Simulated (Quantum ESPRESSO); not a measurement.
## Equation of state of SiC under r2SCAN

```yaml
crystal:
  lattice:
    - [0.00000, 2.17900, 2.17900]
    - [2.17900, 0.00000, 2.17900]
    - [2.17900, 2.17900, 0.00000]
  atoms:
    - { symbol: Si, position: [0.00000, 0.00000, 0.00000] }
    - { symbol: C, position: [0.75000, 0.75000, 0.75000] }
```

The cell was scaled at fixed shape and fractions and run with Quantum ESPRESSO, SG15 PBE 1.2, cutoff 1197 eV; r2SCAN, k mesh 8 × 8 × 8 on the cell of 2 atoms, fermi-dirac occupations of 0.05 eV, no spin polarisation, no spin-orbit coupling. The potentials were made for PBE. Energies are those that the program minimises, any entropy of the smearing included.

```tsv
V (Å³/atom)	energy over the lowest row (meV/atom)
9.7252	33.55
9.9321	15.55
10.1391	4.59
10.3460	0.00
10.5529	1.20
10.7598	?
10.9667	18.88
```

Question: Fit the third-order Birch-Murnaghan form, give V0, B0 and B′, and predict the energy left open.

Answer: With y = (V0/V)^(2/3), E = E0 + (9 V0 B0/16) [(y - 1)³ B′ + (y - 1)² (6 - 4y)]. Least squares through the rows shown give V0 = 10.4040 Å³/atom, E0 = -0.22 meV, B0 = 219.1 GPa (1 eV/Å³ = 160.218 GPa) and B′ = 3.86, with a largest miss of 0.01 meV. At V = 10.7598 the form with these constants gives 7.66 meV; the run gave 7.66 meV an atom. Measured volume: 10.36 Å³/atom at 298 K (pmc:9505936, doi:10.3390/ma15186229), so the fit lies +0.4 % from it. Measured modulus: 228 GPa at 300 K (arxiv:1808.08201), so the fit lies -3.9 % from it. The runs are for a static lattice.

Time and hardware: the r2SCAN equation of state behind this (2 atoms in its input) took 5.8 min (wall time) on 4 MPI ranks of Arm Neoverse V2. Launch command: `OMP_NUM_THREADS=1 mpirun -n 4 pw.x -nk 4 -in pw.in > pw.out`. The host was shared with other jobs. Quantum ESPRESSO was version 7.5.
